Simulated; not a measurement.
# YSe: the relaxed cell by functional

The starting cell is an entry of the Crystallography Open Database (1987):

```
Y Se
1.0
     0.00000    2.85150    2.85150
     2.85150    0.00000    2.85150
     2.85150    2.85150    0.00000
Y Se
1 1
Direct
  0.50000 0.50000 0.50000
  0.00000 0.00000 0.00000
```

Atoms and cell were relaxed at zero pressure with plane-wave PAW DFT (one set of PAW datasets, made under PBE, for all functionals; 420 eV, r2SCAN 500 eV; 10×10×10 Γ-centred mesh, fermi-dirac occupations of width 0.100 eV; no spin polarisation, no spin-orbit coupling, no dispersion correction), keeping the symmetry (Fm-3m, No. 225).

Q: Which functional gives the smallest cell, and how wide is the spread?

A: The relaxed conventional cells:

```json
{"functional": "LDA", "a (Å)": "5.643", "volume (Å³/atom)": "22.46"}
{"functional": "PBEsol", "a (Å)": "5.692", "volume (Å³/atom)": "23.05"}
{"functional": "PBE", "a (Å)": "5.772", "volume (Å³/atom)": "24.04"}
{"functional": "r2SCAN", "a (Å)": "5.761", "volume (Å³/atom)": "23.90"}
{"functional": "the entry", "a (Å)": "5.703", "volume (Å³/atom)": "23.19"}
```

LDA gives the smallest volume and PBE the largest, 7.0 % more, the usual order, since LDA overbinds and PBE's gradient terms loosen the lattice. Against the entry's volume: LDA -3.1 %, PBEsol -0.6 %, PBE +3.7 %, r2SCAN +3.1 %; PBEsol comes nearest.

Caveats: each relaxation keeps the start's symmetry, so a distorted cell may lie lower; computed cells are at 0 K with fixed nuclei, while the entry holds thermal expansion, often some tenths of a per cent in volume and more in soft crystals.

Cost: 5 timed runs behind this (inputs of 2 atoms) took 2.3 to 6.9 s of wall time each (median 2.9 s), on 2 threads of AMD EPYC 9R45 (Zen 5). Launch command: `dft run input.yaml --threads 2 --pin off --max-ram 5632MiB --backend cpu --events-out ev --progress --plain --runs-dir out`. The hosts were shared with other jobs. The program was a development build.
